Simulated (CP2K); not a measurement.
LaMg under changes of volume

One of the cells (31.167 Å³/atom); the others are scaled copies at fixed shape and fractional positions:

```xyz
2
Lattice="3.9650 0.0000 0.0000 0.0000 3.9650 0.0000 0.0000 0.0000 3.9650" Properties=species:S:1:pos:R:3 pbc="T T T"
La    1.9825    1.9825    1.9825
Mg    0.0000    0.0000    0.0000
```

| Property | Result |
| --- | --- |
| Program | CP2K 2026.2 |
| Functional | LDA |
| Potentials or basis | GTH_POTENTIALS La GTH-PADE-q11, Mg GTH-PADE-q10; TZVP-MOLOPT-SR-GTH, TZVP-MOLOPT-PBE-GTH basis |
| Density cutoff | 19048 eV |
| k mesh | 7 × 7 × 7 |
| Occupations | fermi-dirac, width 0.1 eV |
| Spin | no spin polarisation |

```csv
volume (Å³/atom),energy over the lowest point (meV/atom),pressure (GPa)
29.297,0.21,0.5
29.921,0.00,-0.3
30.544,2.80,-1.1
31.167,8.52,-1.7
31.791,16.69,-2.4
32.414,27.64,-2.9
33.037,?,?
```

Q: What does the run at 33.037 Å³/atom give?

A: Energy over the lowest point 40.31 meV/atom; pressure -3.4 GPa.

Worked out: A Birch-Murnaghan fit of order 3 (a polynomial in V^(-2/3)) to the other rows has its minimum at 29.65 Å³/atom with B0 = V·E''(V) = 37 GPa (rough, since the energies scatter). It gives 40.87 meV/atom at 33.037 Å³/atom, against the run's 40.31, and -dE/dV = -3.7 GPa, against -3.4.

Energies are extrapolated to zero smearing.

Caveats: the basis of atomic orbitals isn't converged, which shifts pressures, moduli and gaps.

Timing: 7 timed runs behind this (LDA single point; inputs of 2 atoms) took 59 to 84 s of wall time each (median 70 s), on one thread of Arm Neoverse V2. Launch command: `OMP_NUM_THREADS=1 cp2k.psmp -i lamg_eos.inp -o lamg_eos.out`. The hosts were shared, so the times are rough.
